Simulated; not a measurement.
# LaScO₃: field gradients at two levels of theory

Cell: a COD entry whose atoms were relaxed with PBE, the cell held.

Space group Pnma (No. 62); a = 5.7907, b = 8.0945, c = 5.6803 Å.

```
site  Wyckoff  site symmetry       x       y       z
  La       4c            .m.  0.9553  0.2500  0.0110
  Sc       4b             -1  0.5000  0.0000  0.0000
  O9       8d              1  0.2967  0.9468  0.7035
 O17       4c            .m.  0.5336  0.2500  0.8997
```

One atom of each set is listed.

First run. Computed with an electronic-structure code: DFT, PBE, plane waves and PAW, scalar-relativistic, 420 eV cutoff, Γ-centred 4×3×4 k-points, Fermi–Dirac smearing 0.02 eV.

| site | V_zz (10²¹ V/m²) | η |
| --- | --- | --- |
| La | -12.92 | 0.05 |
| Sc | -0.74 | 0.98 |
| O9 | 1.94 | 0.23 |
| O17 | 0.84 | 0.26 |

Second run. The same atoms and settings, except that the functional is r2SCAN and the cutoff is 500 eV.

Problem. What does the second run give?

Solution. 

```csv
site,V_zz,η,change of V_zz
La,-13.16,0.04,-0.24
Sc,-0.72,0.91,+0.02
O9,1.91,0.19,-0.03
O17,0.86,0.15,+0.02
```

The largest change of V_zz is on La, from -12.92 to -13.16. In per cent, |V_zz| changes by +2 on La, -4 on Sc, -2 to +3 on O (all sites that start above 0.5).

Without spin–orbit coupling (the program notes it for La) the gradients can shift by some per cent, and by up to a factor of two, as the program warns.

Of two timed runs behind this (inputs of 20 atoms), the shorter needed 50 s of wall time and the longer 76 s, on one thread of Intel Xeon 6975P-C (Granite Rapids). Launch command: `dft run input.yaml --threads 1 --pin off --max-ram 3072MiB --backend cpu --events-out ev --progress --plain --runs-dir out`. The hosts were shared with other jobs. The program was a development build.
